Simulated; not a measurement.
# FeNi (R-3m): majority and minority states

```xyz
2
Lattice="1.2579 0.7263 4.1316 -1.2579 0.7263 4.1316 0.0000 -1.4525 4.1316" Properties=species:S:1:pos:R:3 pbc="T T T"
Fe    0.0000    0.0000    0.0000
Ni    0.0000    0.0000    6.1975
```

The source of the geometry is a structure from the Materials Project; atoms and cell stay fixed.

Functional, mesh and filling: r²SCAN, 15×15×15 k mesh, Fermi–Dirac smearing of 0.05 eV. LAPW is all-electron LAPW. Site moments are integrated in spheres about the atoms. Start moments (μB): Fe1 2.9, Ni2 0.8.

Density of states, smoothed by a Gaussian of 0.15 eV:

| E − E_F (eV) | majority (states/eV/cell) | minority (states/eV/cell) |
| --- | --- | --- |
| -7.00 | 0.14 | 0.13 |
| -6.60 | 0.18 | 0.15 |
| -6.20 | 0.25 | 0.17 |
| -5.80 | 0.60 | 0.20 |
| -5.40 | 1.26 | 0.24 |
| -5.00 | 1.46 | 0.30 |
| -4.60 | 1.87 | 0.45 |
| -4.20 | 1.54 | 0.74 |
| -3.80 | 1.97 | 0.83 |
| -3.40 | 2.63 | 1.08 |
| -3.00 | 2.93 | 1.52 |
| -2.60 | 2.30 | 1.24 |
| -2.20 | 2.39 | 1.96 |
| -1.80 | 2.37 | 1.62 |
| -1.40 | 3.16 | 2.28 |
| -1.00 | 0.87 | 1.79 |
| -0.60 | 0.29 | 1.07 |
| -0.20 | 0.29 | 1.83 |
| 0.20 | 0.27 | 1.25 |
| 0.60 | 0.26 | 1.42 |
| 1.00 | 0.27 | 1.40 |
| 1.40 | 0.25 | 1.21 |
| 1.80 | 0.24 | 1.41 |
| 2.20 | 0.23 | 1.46 |
| 2.60 | 0.24 | 0.79 |
| 3.00 | 0.23 | 0.66 |
| 3.40 | 0.21 | 0.47 |
| 3.80 | 0.19 | 0.35 |
| 4.20 | 0.17 | 0.30 |

Problem. What spin moment does the cell carry?

Solution. 3.54 μB. Site moments (μB): Fe1 2.92, Ni2 0.75.

Problem. How large is the spin polarisation of the states at the Fermi level?

Solution. (N↑ − N↓)/(N↑ + N↓) = -70 %, from 0.28 and 1.59 states/eV; these are averaged over the run's smearing, not the smoothing of the table, and they move with the mesh.

Löwdin populations of d and f shells (filled inner shells left out):

```json
{"shell": "Fe1 3d", "up": "4.86", "down": "1.86"}
{"shell": "Ni2 3d", "up": "4.81", "down": "4.00"}
```

The runs typed with the search for lower states off end where their start leads. r²SCAN is known to give itinerant transition metals moments and polarisation energies that are too large. These are results for the start and cell typed. The real compound can order otherwise, in a larger cell, or not at all, since semilocal functionals at zero temperature often overstate magnetism.

Time and hardware: the run behind this (2 atoms in its input) took 4.3 min on one thread of Arm Neoverse V2, with a peak memory of 1.6 GiB. The command was `dft run input.yaml --threads 1 --pin off --max-ram 3072MiB --backend cpu --events-out ev --progress --plain --runs-dir out`. The host was shared, and the program was a development build.
